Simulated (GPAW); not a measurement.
Runs of GPAW 26.7.0 on Ni. The structure is cubic, space group Im-3m (No. 229). Conventional cell: a = 2.767 Å, b = 2.767 Å, c = 2.767 Å, α = 90.00°, β = 90.00°, γ = 90.00°. Ni (site symmetry m-3m) has 8 Ni at 2.40 Å as nearest neighbours. This isn't the form of Ni at room conditions, which is fcc.

```csv
level,gap on the mesh (eV),pressure (GPa),moment (μB),relaxed volume (Å³/atom)
PBEsol,none,0.2,0.59,10.61
PBEsol+D4,none,0.0,0.57,(a)
PBEsol+D3(BJ),none,0.1,0.56,10.32
PBEsol+D3,none,0.1,0.56,10.32
PBEsol+D3(BJ)+ATM,none,0.0,0.57,10.39
```

Alike in all rows: task relaxation of cell and atoms; potentials or basis PAW data sets generated in the run's folder for this functional, pw; spin collinear, ferromagnetic start; cell relaxed; k mesh 13 × 13 × 13; cutoff (eV) 600; smearing fermi-dirac 0.05 eV.

Problem. Estimate the missing entries.

Solution. (a) 10.45.

Caveats: each step starts from the last one's moments, so a moment once lost doesn't come back; the stock nickel data set gives pressures a few GPa off other programs; the real-space grid changes only in steps as the cell moves; pairwise dispersion overbinds metals, which lowers pressure and volume (some runs).

A gap of «none» marks a metal or a gap under the smearing width.

Timing: 5 timed runs behind this took 71 s to 2 min of wall time each (median 1.9 min), on one thread of Intel Xeon Platinum 8175M (Skylake/Cascade Lake). Of these: PBEsol cell relaxation, 71 s; PBEsol+D3(BJ) cell relaxation, 1.8 min; PBEsol+D3 cell relaxation, 1.9 min; PBEsol+D4 cell relaxation, 2 min. This isn't a like-for-like benchmark. The hosts were shared with other jobs, which can slow a run.
